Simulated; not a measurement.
# Na2MoO4 — electric field gradients

The cell is a Materials Project structure (computed, not necessarily an observed phase), taken as it stands.

Space group Fd-3m:1 (No. 227); a = 9.0313 Å.

| site | Wyckoff | site symmetry | x | y | z |
| --- | --- | --- | --- | --- | --- |
| Na | 16d | .-3m | 0.1250 | 0.1250 | 0.6250 |
| Mo | 8a | -43m | 0.5000 | 0.5000 | 0.0000 |
| O | 32e | .3m | 0.8633 | 0.8633 | 0.3633 |

One atom of each set is listed; the run and its k-mesh use a cell of 14 atoms with edges of 6.39, 6.39, 6.39 Å.

All values are calculated (DFT, r2SCAN, plane waves and PAW, scalar-relativistic, 500 eV cutoff, Γ-centred 5×5×5 k-points, Fermi–Dirac smearing 0.02 eV), not measured.

V_zz is the principal component of the electric field gradient with the largest magnitude, η = (V_xx − V_yy)/V_zz and C_Q = eQV_zz/h. ν_Q = 3|C_Q|/[2I(2I − 1)].

²³Na: I = 3/2, Q = 104.0 mb; 97Mo: I = 5/2, Q = 255.0 mb; ¹⁷O: I = 5/2, Q = -25.58 mb. Nuclear quadrupole moments: year-2017 set (Pyykkö).

```
site  atoms                          first shell  C_Q (MHz)     η  ν_Q (MHz)
  Na      4                        6 O at 2.37 Å       2.52  0.00       1.26
  Mo      2                        4 O at 1.77 Å          0     –          0
   O      8  1 Mo at 1.77 Å; also 3 Na at 2.37 Å      -1.56  0.00      0.235
```

An axis of threefold or higher order runs through Na and O, so V_zz lies along it and η is zero. Mo sits on a cubic site, where every gradient vanishes.

Without spin–orbit coupling (the program notes it for Mo) the gradients can shift by some per cent, and by up to a factor of two, as the program warns.

Timing: a run of the calculation behind this (14 atoms in its input) needed 12 s of wall time on one thread of Intel Xeon 6975P-C (Granite Rapids), with a peak memory of 1 GiB. Command: `dft run input.yaml --threads 1 --pin off --max-ram 2560MiB --backend cpu --events-out ev --progress --plain --runs-dir out`. The host was shared with other jobs. The program was a development build.
